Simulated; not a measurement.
# Na: equation of state with r2SCAN

Na:

```
CELL_PARAMETERS angstrom
3.76700 0.00000 0.00000
-1.88350 3.26232 0.00000
0.00000 0.00000 6.15400
ATOMIC_POSITIONS crystal
Na 0.66667 0.33333 0.75000
Na 0.33333 0.66667 0.25000
```

This isn't the form of Na at room conditions, which is bcc.

```
Program             : unnamed code
Task                : equation of state
Functional          : r2SCAN
Potentials or basis : all-electron LAPW, scalar-relativistic
Basis error allowed : 0.001 eV/atom
k mesh              : 8 × 8 × 5
Occupations         : fermi-dirac, width 0.05 eV
Spin                : no spin polarisation
```

- Equilibrium volume: 37.72 Å³/atom
- Bulk modulus at fixed shape and positions: 7.6 GPa
- Pressure derivative of the bulk modulus: 3.6 (rough: it moves with the points fitted)

Energy against volume, from the lowest point:
| volume (Å³/atom) | energy (meV/atom) |
| --- | --- |
| 35.545 | 3.25 |
| 36.301 | 1.34 |
| 37.057 | 0.27 |
| 37.814 | 0.00 |
| 38.570 | 0.44 |
| 39.326 | 1.49 |
| 40.083 | 3.18 |

All runs of the series together: 17 s on 1 thread of Arm Neoverse V1, with other jobs on the host.

Caveat: the cell was scaled at fixed shape and fractional positions, which overstates the stiffness of a crystal with free parameters, most of all of layers and chains.
